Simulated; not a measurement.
Crystal: SrFeO3.

```
CELL_PARAMETERS angstrom
3.82881 0.00000 0.00000
0.00000 3.82881 0.00000
0.00000 0.00000 3.82881
ATOMIC_POSITIONS crystal
Sr 0.00000 0.00000 0.00000
Fe 0.50000 0.50000 0.50000
O 0.50000 0.50000 0.00000
O 0.50000 0.00000 0.50000
O 0.00000 0.50000 0.50000
```

The cell is a database's computed one.

* Program: an electronic-structure code
* Task: relaxation of cell and atoms
* Functional: RPBE
* Potentials or basis: built-in PAW
* Cutoff: 420 eV (not typed: the program's choice for these potentials)
* k mesh: 7 × 7 × 7
* Occupations: fermi-dirac, width 0.05 eV
* Spin: collinear spin, ferromagnetic start
* Starting moments: [0.0, 3.0, 0.0, 0.0, 0.0] μB

At the start: volume 11.23 Å³/atom.

Q: How do energy, volume and symmetry change on relaxing?

A: It ends after 7 steps and the volume is 11.85 Å³/atom (+5.6 %); space group Pm-3m (No. 221, to 0.05 Å); moment 3.81 μB per cell.

The path:
| step | energy change (eV) | largest force (eV/Å) | volume (Å³) |
| --- | --- | --- | --- |
| 1 | 0.0000 | 0.0000 | 56.13 |
| 2 | -0.0524 | 0.0000 | 57.83 |
| 3 | -0.0595 | 0.0000 | 59.38 |
| 4 | -0.0610 | 0.0000 | 59.12 |
| 5 | -0.0755 | 0.0000 | 59.12 |
| 6 | -0.0752 | 0.0000 | 59.27 |
| 7 | -0.0756 | 0.0000 | 59.27 |

Final structure:
```
Sr Fe O
1.0
     3.89891    0.00000    0.00000
     0.00000    3.89891    0.00000
     0.00000    0.00000    3.89891
Sr Fe O
1 1 3
Direct
  0.00000 0.00000 0.00000
  0.50000 0.50000 0.50000
  0.50000 0.50000 0.00000
  0.50000 0.00000 0.50000
  0.00000 0.50000 0.50000
```

Caveat: the plane-wave basis is chosen anew once the cell has moved, so the energies of steps on either side of that aren't comparable; the pressure holds a Pulay correction of +0.6 GPa for the finite cutoff; a cell with one magnetic atom can't hold antiferromagnetic order, which such compounds often take; the PAW data sets come from PBE, with cores solved anew for the run's functional, which leaves a small shift of forces and pressure.

A run of the RPBE cell relaxation behind this (5 atoms in its input) needed 29 s of wall time on one thread of Intel Xeon at 2.3 GHz, with a peak memory of 0.4 GiB. The command was `dft run input.yaml --threads 1 --pin off --max-ram 3584MiB --backend cpu --events-out ev --progress --plain --runs-dir out`. The host was shared, and the program was a development build.
